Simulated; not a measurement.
Here is a calculation.

input.yaml

```yaml
crystal:
  lattice:
    - [0.0, 3.218, 3.218]
    - [3.218, 0.0, 3.218]
    - [3.218, 3.218, 0.0]
  atoms:
    - { symbol: La, position: [0.0, 0.0, 0.0] }
    - { symbol: Te, position: [0.5, 0.5, 0.5] }
hamiltonian:
  xc: revpbe
  pseudopotentials: { kind: paw_fr }
magnetization:
  noncollinear: true
  spin_orbit: true
kpoints:
  mp_grid: { grid: [7, 7, 7] }
scf:
  occupations: { method: gaussian, width: 0.15 }
  mixing: { preconditioner: kerker_dos }
output:
  forces: true
  stress: true
  eigenvalues: true
  bader: true
  populations: intrinsic
```

Potentials or basis: built-in PAW.

The run is started by

```bash
$ dft run input.yaml --threads 1 --pin off --max-ram 2560MiB --backend cpu --events-out ev --progress --plain --runs-dir out
```

(1) Predict the Bader charges.

(2) What does it give for the pressure?

## Answers

(1) La +1.41; Te -1.41 e.

(2) 2.5 GPa.

Caveat: the PAW data sets come from PBE, with cores solved anew for the run's functional, which leaves a small shift of forces and pressure.

Timing: the run behind this (2 atoms in its input) took 23 s (wall time) on one thread of Arm Neoverse V1, with a peak memory of 0.53 GiB. The host was shared, so the time is rough. The program was a development build.
